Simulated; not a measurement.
Collinear states of YNi$_{2}$P$_{2}$

Computed with an electronic-structure code, DFT PBE, scalar-relativistic, plane waves, PAW.

```
CELL_PARAMETERS angstrom
-1.92950 1.92950 4.66600
1.92950 -1.92950 4.66600
1.92950 1.92950 -4.66600
ATOMIC_POSITIONS crystal
Y 0.00000 0.00000 0.00000
Ni 0.75000 0.25000 0.50000
Ni 0.25000 0.75000 0.50000
P 0.37500 0.37500 0.00000
P 0.62500 0.62500 0.00000
```

```
plane-wave cutoff                               : 420 eV
Γ-centred k-mesh                                : 14×14×14
occupation rule                                 : Gaussian smearing, 0.1 eV
list of starting moments (μB, in atom order)    : 0 3.5 3.5 0 0
check for lower electronic states after the SCF : off
```

All runs keep this geometry, which isn't relaxed for the lowest state (largest force there 0.302 eV/Å, pressure 3.3 GPa) and needn't be a stable compound; relaxing each order can shift differences of a few meV. Signs run over the atoms with starting moments. Site moments are spin moments in atom-centred spheres that scale with the neighbour distance. The states are those that the runs reached from these starts; a lower one can exist.

Q: Starts tried: no spin; large parallel starting moments; antiferromagnetic in the cell, signs +-. Which state comes out lowest, and what are the moments?

A: All starts lose their moments; the cell is non-magnetic at this level.

| start | ends | energy above lowest (meV/atom) | site moments (μB) | gap on mesh (eV) | P (GPa) |
| --- | --- | --- | --- | --- | --- |
| no spin | non-magnetic | 0.00 | none over 0.05 | metal | 3.3 |
| large parallel starting moments | non-magnetic | 0.00 | none over 0.05 | metal | 3.3 |
| antiferromagnetic in the cell, signs +- | non-magnetic | 0.00 | none over 0.05 | metal | 3.3 |

Cost: 3 runs of about 8 core-minutes in all, on Arm Neoverse V1 (shared hosts).